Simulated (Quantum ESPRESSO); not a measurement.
# Grüneisen parameters and expansion of LiH (Fm-3m), part 3 of 8

Which modes of LiH drive its thermal expansion?

Experimental results on record:
- heat capacity C_P per formula unit 28.1 J/mol/K and bulk modulus 33.7 GPa near room temperature (given in “High-Throughput Prediction of Finite-Temperature Properties using the Quasi-Harmonic Approximation”, 2016, arXiv:1603.06924)

Quantum ESPRESSO 7.5; DFT LDA, scalar-relativistic, plane waves, GBRV ultrasoft pseudopotentials.

So far. Step 2 (A first coarse run): The start is under -4.0 GPa at this level and looks like an insulator or semiconductor on this mesh. Step 3 (Relaxation): After the last step pw.x solved the final cell once more on a basis chosen for it, which moves the energy without moving the atoms.

The database entry behind the starting cell differs from later determinations by our own check (the deuteride, about 0.2 % short), so it need not match the best structure at ambient conditions.

## (4) Ground state at this cell

A tight ground state at this cell gives the energy of this member; its pressure is the stress at this cutoff, which can carry an offset from the finite basis.

The input, scf.in:

```
 &control
    calculation='scf',
    prefix='x',
    outdir='./tmp',
    pseudo_dir='./pseudo',
    tprnfor=.true.,
    tstress=.true.,
 /
 &system
    ibrav=0,
    nat=2,
    ntyp=2,
    ecutwfc=45.0,
    ecutrho=270.0,
    occupations='fixed',
    nbnd=4,
 /
 &electrons
    conv_thr=1.0d-12,
    mixing_beta=0.7,
    electron_maxstep=100,
 /
ATOMIC_SPECIES
 Li      6.9400  Li.upf
 H       1.0080  H.upf
CELL_PARAMETERS angstrom
     0.000000000    1.956127594    1.956127594
     1.956127594    0.000000000    1.956127594
     1.956127594    1.956127594    0.000000000
ATOMIC_POSITIONS crystal
 Li     0.000000000   0.000000000   0.000000000
 H      0.500000000   0.500000000   0.500000000
K_POINTS automatic
 8 8 8 0 0 0
```

The run is started by

```console
OMP_NUM_THREADS=1 mpirun -n 8 pw.x -nk 8 -in scf.in > scf.out
```

The program printed:

```text
[banner, memory and clock lines left out]
Program PWSCF v.7.5

     Message from routine setup:
     using ibrav=0 with symmetry is DISCOURAGED, use correct ibrav instead

     G-vector sticks info

     bravais-lattice index     =            0
     lattice parameter (alat)  =       5.2277  a.u.
     unit-cell volume          =     101.0225 (a.u.)^3
     number of atoms/cell      =            2
     number of atomic types    =            2
     number of electrons       =         4.00
     number of Kohn-Sham states=            4
     kinetic-energy cutoff     =      45.0000  Ry
     charge density cutoff     =     270.0000  Ry
     scf convergence threshold =      1.0E-12
     mixing beta               =       0.7000
     number of iterations used =            8  plain     mixing
     Exchange-correlation=  SLA  PZ   NOGX NOGC
                           (   1   1   0   0   0   0   0)

     celldm(1)=   5.227705  celldm(2)=   0.000000  celldm(3)=   0.000000
     celldm(4)=   0.000000  celldm(5)=   0.000000  celldm(6)=   0.000000

     crystal axes: (cart. coord. in units of alat)
               a(1) = (   0.000000   0.707107   0.707107 )
               a(2) = (   0.707107   0.000000   0.707107 )
               a(3) = (   0.707107   0.707107   0.000000 )

     reciprocal axes: (cart. coord. in units 2 pi/alat)
               b(1) = ( -0.707107  0.707107  0.707107 )
               b(2) = (  0.707107 -0.707107  0.707107 )
               b(3) = (  0.707107  0.707107 -0.707107 )

     PseudoPot. # 1 for Li read from file:
     ./pseudo/Li.upf
     Pseudo is Ultrasoft, Zval =  3.0
     Using radial grid of  751 points,  5 beta functions with:
                l(1) =   0
                l(2) =   0
                l(3) =   0
                l(4) =   1
                l(5) =   1
     Q(r) pseudized with 10 coefficients,  rinner =    1.150   1.150   1.150

     PseudoPot. # 2 for H  read from file:
     ./pseudo/H.upf
     Pseudo is Ultrasoft, Zval =  1.0
     Using radial grid of  615 points,  2 beta functions with:
                l(1) =   0
                l(2) =   0
     Q(r) pseudized with  8 coefficients,  rinner =    0.700

     atomic species   valence    mass     pseudopotential
     Li                3.00     6.94000     Li( 1.00)
     H                 1.00     1.00800     H ( 1.00)

     48 Sym. Ops., with inversion, found

   Cartesian axes

     site n.     atom                  positions (alat units)
         1        Li     tau(   1) = (   0.0000000   0.0000000   0.0000000  )
         2        H      tau(   2) = (   0.7071068   0.7071068   0.7071068  )

     number of k points=    29
                       cart. coord. in units 2pi/alat
        k(    1) = (   0.0000000   0.0000000   0.0000000), wk =   0.0039062
        k(    2) = (   0.0883883   0.0883883  -0.0883883), wk =   0.0312500
        k(    3) = (   0.1767767   0.1767767  -0.1767767), wk =   0.0312500
        k(    4) = (   0.2651650   0.2651650  -0.2651650), wk =   0.0312500
        k(    5) = (  -0.3535534  -0.3535534   0.3535534), wk =   0.0156250
        k(    6) = (   0.1767767   0.0000000   0.0000000), wk =   0.0234375
        k(    7) = (   0.2651650   0.0883883  -0.0883883), wk =   0.0937500
        k(    8) = (   0.3535534   0.1767767  -0.1767767), wk =   0.0937500
        k(    9) = (  -0.2651650  -0.4419417   0.4419417), wk =   0.0937500
        k(   10) = (  -0.1767767  -0.3535534   0.3535534), wk =   0.0937500
        k(   11) = (  -0.0883883  -0.2651650   0.2651650), wk =   0.0937500
        k(   12) = (   0.0000000  -0.1767767   0.1767767), wk =   0.0468750
        k(   13) = (   0.3535534   0.0000000   0.0000000), wk =   0.0234375
        k(   14) = (   0.4419417   0.0883883  -0.0883883), wk =   0.0937500
        k(   15) = (  -0.1767767  -0.5303301   0.5303301), wk =   0.0937500
        k(   16) = (  -0.0883883  -0.4419417   0.4419417), wk =   0.0937500
[...]
k(   22) = (   0.3535534   0.1767767   0.0000000), wk =   0.0937500
        k(   23) = (  -0.2651650  -0.4419417   0.6187184), wk =   0.1875000
        k(   24) = (  -0.1767767  -0.3535534   0.5303301), wk =   0.0937500
        k(   25) = (  -0.1767767  -0.5303301   0.7071068), wk =   0.0937500
        k(   26) = (  -0.0883883  -0.4419417   0.6187184), wk =   0.1875000
        k(   27) = (   0.0000000  -0.3535534   0.5303301), wk =   0.0937500
        k(   28) = (  -0.7071068   0.1767767  -0.0000000), wk =   0.0468750
        k(   29) = (  -0.7071068   0.3535534   0.0000000), wk =   0.0234375

     Dense  grid:     7631 G-vectors     FFT dimensions: (  27,  27,  27)

     Smooth grid:     4111 G-vectors     FFT dimensions: (  24,  24,  24)

     Initial potential from superposition of free atoms

     starting charge       3.5492, renormalised to       4.0000
     Starting wfcs are    6 randomized atomic wfcs

     per-process dynamical memory:    10.0 Mb

     Self-consistent Calculation

     iteration #  1     ecut=    45.00 Ry     beta= 0.70
     Davidson diagonalization with overlap
     ethr =  1.00E-02,  avg # of iterations =  2.6

     total energy              =     -15.49609357 Ry
     estimated scf accuracy    <       0.15050489 Ry

     iteration #  2     ecut=    45.00 Ry     beta= 0.70
     Davidson diagonalization with overlap
     ethr =  3.76E-03,  avg # of iterations =  1.0

     total energy              =     -15.51153549 Ry
     estimated scf accuracy    <       0.00352836 Ry

     iteration #  3     ecut=    45.00 Ry     beta= 0.70
     Davidson diagonalization with overlap
     ethr =  8.82E-05,  avg # of iterations =  2.4

     total energy              =     -15.51350193 Ry
     estimated scf accuracy    <       0.00008915 Ry

     iteration #  4     ecut=    45.00 Ry     beta= 0.70
     Davidson diagonalization with overlap
     ethr =  2.23E-06,  avg # of iterations =  3.3

     total energy              =     -15.51353162 Ry
     estimated scf accuracy    <       0.00000131 Ry

     iteration #  5     ecut=    45.00 Ry     beta= 0.70
     Davidson diagonalization with overlap
     ethr =  3.28E-08,  avg # of iterations =  2.9

     total energy              =     -15.51353272 Ry
     estimated scf accuracy    <       0.00000006 Ry

     iteration #  6     ecut=    45.00 Ry     beta= 0.70
     Davidson diagonalization with overlap
     ethr =  1.39E-09,  avg # of iterations =  1.9

     total energy              =     -15.51353274 Ry
     estimated scf accuracy    <          7.9E-10 Ry

     iteration #  7     ecut=    45.00 Ry     beta= 0.70
     Davidson diagonalization with overlap
     ethr =  1.99E-11,  avg # of iterations =  2.7

     total energy              =     -15.51353274 Ry
     estimated scf accuracy    <          3.7E-10 Ry

     iteration #  8     ecut=    45.00 Ry     beta= 0.70
     Davidson diagonalization with overlap
     ethr =  9.34E-12,  avg # of iterations =  1.4

     total energy              =     -15.51353274 Ry
     estimated scf accuracy    <          4.6E-12 Ry

     iteration #  9     ecut=    45.00 Ry     beta= 0.70
     Davidson diagonalization with overlap
     ethr =  1.15E-13,  avg # of iterations =  2.4

     End of self-consistent calculation

          k = 0.0000 0.0000 0.0000 (   531 PWs)   bands (ev):

   -42.3691  -4.8179  18.1168  19.1600

          k = 0.0884 0.0884-0.0884 (   534 PWs)   bands (ev):

   -42.3590  -4.5413  15.3231  18.1945

          k = 0.1768 0.1768-0.1768 (   522 PWs)   bands (ev):

   -42.3347  -3.7447  10.8574  16.6814

          k = 0.2652 0.2652-0.2652 (   516 PWs)   bands (ev):

   -42.3102  -2.6300   7.3080  15.5724

          k =-0.3536-0.3536 0.3536 (   502 PWs)   bands (ev):

   -42.3001  -1.9718   5.8164  15.1781

          k = 0.1768 0.0000 0.0000 (   524 PWs)   bands (ev):

   -42.3557  -4.4413  16.0586  16.8339

          k = 0.2652 0.0884-0.0884 (   519 PWs)   bands (ev):

   -42.3362  -3.7905  12.3147  15.3190

          k = 0.3536 0.1768-0.1768 (   509 PWs)   bands (ev):

   -42.3119  -2.7035   8.3748  13.7881

          k =-0.2652-0.4419 0.4419 (   516 PWs)   bands (ev):

   -42.2971  -1.7168   6.0239  12.8407

          k =-0.1768-0.3536 0.3536 (   513 PWs)   bands (ev):

   -42.3004  -1.9796   6.5748  12.5826

          k =-0.0884-0.2652 0.2652 (   518 PWs)   bands (ev):

   -42.3200  -3.1177   9.6412  12.9810

          k = 0.0000-0.1768 0.1768 (   523 PWs)   bands (ev):

   -42.3442  -4.0800  13.8132  14.1332

          k = 0.3536 0.0000 0.0000 (   528 PWs)   bands (ev):

   -42.3238  -3.2577  11.7904  14.0842

          k = 0.4419 0.0884-0.0884 (   511 PWs)   bands (ev):

   -42.3045  -2.2069   8.8651  11.7701

          k =-0.1768-0.5303 0.5303 (   516 PWs)   bands (ev):

   -42.2898  -0.9828   6.2766   9.9597

          k =-0.0884-0.4419 0.4419 (   519 PWs)   bands (ev):

   -42.2883  -0.8268   6.0271   9.1845

          k = 0.0000-0.3536 0.3536 (   512 PWs)   bands (ev):

[...]
k = 0.5303-0.0000 0.0000 (   504 PWs)   bands (ev):

[...]
k =-0.0884-0.6187 0.6187 (   508 PWs)   bands (ev):

[...]
k = 0.0000-0.5303 0.5303 (   512 PWs)   bands (ev):

[...]
k =-0.7071 0.0000 0.0000 (   524 PWs)   bands (ev):

[...]
k = 0.3536 0.1768 0.0000 (   519 PWs)   bands (ev):

   -42.3169  -2.9476  10.8422  11.2584

          k =-0.2652-0.4419 0.6187 (   518 PWs)   bands (ev):

   -42.2976  -1.7314   7.4688  10.1819

          k =-0.1768-0.3536 0.5303 (   520 PWs)   bands (ev):

   -42.2895  -0.9745   5.8957   9.8789

          k =-0.1768-0.5303 0.7071 (   514 PWs)   bands (ev):

   -42.2901  -0.9929   6.9019   9.4782

          k =-0.0884-0.4419 0.6187 (   509 PWs)   bands (ev):

   -42.2821   0.0827   5.5534   7.8254

          k = 0.0000-0.3536 0.5303 (   513 PWs)   bands (ev):

   -42.2852  -0.4338   6.5553   7.5132

          k =-0.7071 0.1768-0.0000 (   504 PWs)   bands (ev):

   -42.2792   0.8600   4.1570   8.8804

          k =-0.7071 0.3536 0.0000 (   516 PWs)   bands (ev):

   -42.2789   0.7145   5.9543   5.9543

     highest occupied, lowest unoccupied level (ev):     1.0146    3.5547

!    total energy              =     -15.51353274 Ry
     estimated scf accuracy    <          3.7E-13 Ry

     The total energy is the sum of the following terms:
     one-electron contribution =      -7.67504191 Ry
     hartree contribution      =       3.20085311 Ry
     xc contribution           =      -3.95340124 Ry
     ewald contribution        =      -7.08594270 Ry

     convergence has been achieved in   9 iterations

     Forces acting on atoms (cartesian axes, Ry/au):

     atom    1 type  1   force =     0.00000000    0.00000000    0.00000000
     atom    2 type  2   force =    -0.00000000    0.00000000    0.00000000

     Total force =     0.000000     Total SCF correction =     0.000000

     Computing stress (Cartesian axis) and pressure

          total   stress  (Ry/bohr**3)                   (kbar)     P=       -0.58
  -0.00000394  -0.00000000   0.00000000           -0.58       -0.00        0.00
  -0.00000000  -0.00000394   0.00000000           -0.00       -0.58        0.00
  -0.00000000   0.00000000  -0.00000394           -0.00        0.00       -0.58

     XML data file, charge density, pseudopotentials, collected wavefunctions
```

Elapsed: 0.89 s, on 8 MPI ranks of Arm Neoverse V2, shared host.

Numbers from this step:

```
pressure          : -0.05800 GPa
gap on the k-mesh : 2.540 eV
```

On a basis chosen for the relaxed cell the pressure is -0.058 GPa, small enough for phonons.

(Continued in part 4 of 8.)

[Logs are printed without paths, hosts, clocks, repeated set-up lines and the standing remarks that a program may print on its own settings, such as how far it seeks lower states.]

[Hosts, paths, dates, database ids (printed as entryN), source tags and the programs' standing remarks are cut or masked in the printed files.]

[A step with changed settings may run another functional than the one named; its input shows which.]

[Of the runs on displaced cells, only some may be shown.]
